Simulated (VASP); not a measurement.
# k mesh for one kind of calculation, how far the need varies

VASP 6.6.1, projections on local functions with PBE. Wanted: filling of the local functions (per spin) within 0.005.

How a row was found: one setting at a time is tightened, the rest of the input stays as it is, and the loosest value from which all tighter runs agree with the tightest within half of the tolerance is taken.

| Material | k mesh (largest spacing, 1/Å) |
|---|---|
| Ni₃Al (Pm-3m) | 7 × 7 × 7 (0.25) |
| GaAs (F-43m) | 6 × 6 × 6 (0.32) |
| CdTe (F-43m) | 5 × 5 × 5 (0.34) |
| InP (F-43m) | 5 × 5 × 5 (0.37) |
| PbS (Fm-3m) | 4 × 4 × 4 (0.46) |
| PbO (P4/nmm) | 3 × 3 × 3 (0.52) |

The spacing is the largest over the three reciprocal axes, with the factor 2π.

## The tuned input of one series: InP (F-43m), projections on local functions

PBE, projections on local functions; PAW potentials In_d, P (PBE set).

INCAR.step1:
```
  PREC = Accurate
  ENCUT = 600
  EDIFF = 1E-6
  ISMEAR = 0
  SIGMA = 0.02
  LASPH = T
  LREAL = F
  ALGO = Normal
  NELM = 120
  LWAVE = T
  LCHARG = F
  NBANDS = 20
  KPAR = 2
  GGA = PE
```

INCAR.step2:
```
SYSTEM = InP
PREC = Accurate
ENCUT = 600
EDIFF = 1E-6
ISMEAR = 0
SIGMA = 0.02
LASPH = .True.
LREAL = .False.
ALGO = None
NELM = 1
LCHARG = .False.
NBANDS = 20
GGA = PE
ISTART = 1
LWAVE = .False.
LOCPROJ = "1 : s : Pr
1 : p : Pr
2 : s : Pr
2 : p : Pr"
```

INCAR.step3:
```
SYSTEM = InP
PREC = Accurate
ENCUT = 600
EDIFF = 1E-6
ISMEAR = 0
SIGMA = 0.02
LASPH = .True.
LREAL = .False.
ALGO = None
NELM = 1
LCHARG = .False.
NBANDS = 20
GGA = PE
ISTART = 1
LWAVE = .False.
LOCPROJ = "1 : s : Hy 1 2.0
1 : p : Hy 1 2.0
2 : s : Hy 1 2.0
2 : p : Hy 1 2.0"
```

KPOINTS:
```
Automatic mesh
0
Gamma
  5 5 5
  0 0 0
```

POSCAR:
```
InP
1.0
    0.0000000000      2.9305000000      2.9305000000
    2.9305000000      0.0000000000      2.9305000000
    2.9305000000      2.9305000000      0.0000000000
In P
1 1
Direct
    0.0000000000      0.0000000000      0.0000000000
    0.7500000000      0.7500000000      0.7500000000
```

Commands (each step's output is kept before the next begins):
```
cat potpaw_PBE.64/In_d/POTCAR potpaw_PBE.64/P/POTCAR > POTCAR
cp INCAR.step1 INCAR
mpirun -np 2 vasp_std > vasp.out
cp INCAR.step2 INCAR
mpirun -np 1 vasp_std > vasp.out
cp INCAR.step3 INCAR
mpirun -np 1 vasp_std > vasp.out
```

Time and hardware: 6 timed runs behind this (PBE relaxation; inputs of 2 to 4 atoms) took 72 s to 14 min of wall time each (median 3.1 min), on 2 to 4 MPI ranks of various AMD EPYC and Intel Xeon processors. The hosts were shared, so the times are rough.
